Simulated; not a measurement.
Structure: SnGeN2 (Ima2) from a database of computed structures, at its r2SCAN minimum. It is orthorhombic, Ima2 (No. 46); conventional cell a = 5.660 Å, b = 7.729 Å, c = 5.089 Å, 13.91 Å³ an atom. Sn has 3 N at 2.25–2.27 Å; Ge has 4 N at 1.83–1.91 Å; N has 2 Ge at 1.83–1.87 Å and 1 Sn at 2.27 Å; N has 2 Ge at 1.91 Å and 2 Sn at 2.25 Å.

```xyz
8
Lattice="-2.8298 3.8644 2.5445 2.8298 -3.8644 2.5445 2.8298 3.8644 -2.5445" Properties=species:S:1:pos:R:3 pbc="T T T"
Sn    1.4149    4.7767    1.0064
Sn    1.4149   -0.9123    3.5509
Ge    1.4149    1.0188    1.2867
Ge    1.4149    2.8456   -1.2578
N     1.4149    1.1242   -0.5360
N     1.4149    2.7402    2.0085
N     2.8298    0.0000    2.0597
N     0.0000    0.0000    2.0597
```

The questions ask for values computed with an electronic-structure code on this geometry. Non-magnetic throughout; all numbers are computed.

Question: Is there a gap with r2SCAN, and of what kind?

Answer: The r2SCAN gap is indirect, 0.96 eV (Σ₀–Γ (0.21 of the way from Σ₀) to Γ–X (0.21 of the way from Γ)), below the direct gap of 1.77 eV at T–W (0.10 of the way from T).

Question: Estimate the gap with PBE on 6×6×6.

Answer: The PBE gap is indirect, 0.79 eV (Σ₀–Γ (0.20 of the way from Σ₀) to Γ–X (0.20 of the way from Γ)), below the direct gap of 1.54 eV at T–W (0.10 of the way from T). The gap differs by -0.18 eV from r2SCAN's.

Question: How does the gap change from r2SCAN to PBE+SOC (6×6×6)?

Answer: The PBE+SOC gap is indirect, 0.72 eV (Σ₀–Γ (0.21 of the way from Σ₀) to Γ–X (0.21 of the way from Γ)), below the direct gap of 1.50 eV at T–W (0.10 of the way from T). Spin-orbit coupling itself accounts for -0.068 eV. The gap differs by -0.25 eV from r2SCAN's.

Question: Estimate the gap with HSE06 on 4×4×4.

Answer: HSE06 gives an indirect gap of 1.34 eV, from Σ₀–Γ (0.21 of the way from Σ₀) to Γ–X (0.21 of the way from Γ); the least direct gap is 2.17 eV at T–W (0.10 of the way from T). The gap differs by +0.38 eV from r2SCAN's.

Question: How does the gap change from r2SCAN to PBE0 (4×4×4)?

Answer: PBE0 gives an indirect gap of 1.97 eV, from Σ₀–Γ (0.21 of the way from Σ₀) to Γ–X (0.21 of the way from Γ); the least direct gap is 2.82 eV at T–W (0.10 of the way from T). The gap differs by +1.00 eV from r2SCAN's.

Only the levels marked +SOC include spin-orbit coupling.

Where an edge lies off the special points, it is a point of the mesh or the k point where a search put PBE's edge or least direct gap, reused for the other functionals, whose own edges may lie a little apart; PBE's own value is read along its path and can be a few hundredths of an eV high.

The meshes of the hybrids are coarse, so their gaps aren't converged to the digits shown.

Run times: 7 timed runs behind this (inputs of 8 atoms) took 14 s to 2 min of wall time each (median 44 s), on 4 threads of Arm Neoverse V2. Among them: PBE band structure, 14 s; r2SCAN single point, 15 s; PBE relaxation, 27 s; r2SCAN relaxation, 63 s; PBE0 single point, 2 min; HSE06 single point, 2 min. Launch command: `dft run input.yaml --threads 4 --pin off --max-ram 5529MiB --backend cpu --events-out ev --progress --plain --runs-dir out`. Each time covers all that its run computed. The hosts were shared, so the times are rough. The program was a development build.
